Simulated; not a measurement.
# MnBr2 and the effect of the choice of potentials or basis

Symmetry: P-3m1, No. 164, trigonal system. Conventional cell: a = 3.820 Å, b = 3.820 Å, c = 6.190 Å, α = 90.00°, β = 90.00°, γ = 120.00°. Around Br (site symmetry 3m) lie 3 Mn at 2.69 Å. Mn (site symmetry -3m) has 6 Br at 2.69 Å as nearest neighbours.

Kept alike: task band structure; functional PBEsol; k mesh 8 × 8 × 5; occupations fermi-dirac, width 0.05 eV; collinear spin, ferromagnetic start. Program: an electronic-structure code. Cutoffs run from 720 to 1769 eV. The mesh is that of the run's cell of 3 atoms. No spin-orbit coupling.

| choice of potentials or basis | band gap (eV) |
| --- | --- |
| built-in PAW (files of its older set among them) (made for PBE) | 1.352 |
| JTH PAW (made for PBE) | 1.349 |
| PseudoDojo standard (PBEsol files) | 1.434 |
| PseudoDojo stringent (PBEsol files) | 1.323 |

Spin-orbit coupling, left out here, moves the band edges of heavy atoms and can close or invert small gaps. The runs hold the magnetic state that their start led to, which needn't be the lowest. Gaps are the smaller of the mesh's and the band path's.

Task: What does the choice of potentials or basis change here?

Result: The band gap runs from 1.323 (PseudoDojo stringent (PBEsol files)) to 1.434 eV (PseudoDojo standard (PBEsol files)).

Run times: 4 timed runs behind this (PBEsol band structure; inputs of 3 atoms) needed 18 to 42 s of wall time each, on 2 threads of Intel Xeon 6975P-C (Granite Rapids). Launch command: `dft run input.yaml --threads 2 --pin off --max-ram 5632MiB --backend cpu --events-out ev --progress --plain --runs-dir out`. The hosts were shared, and the program was a development build.
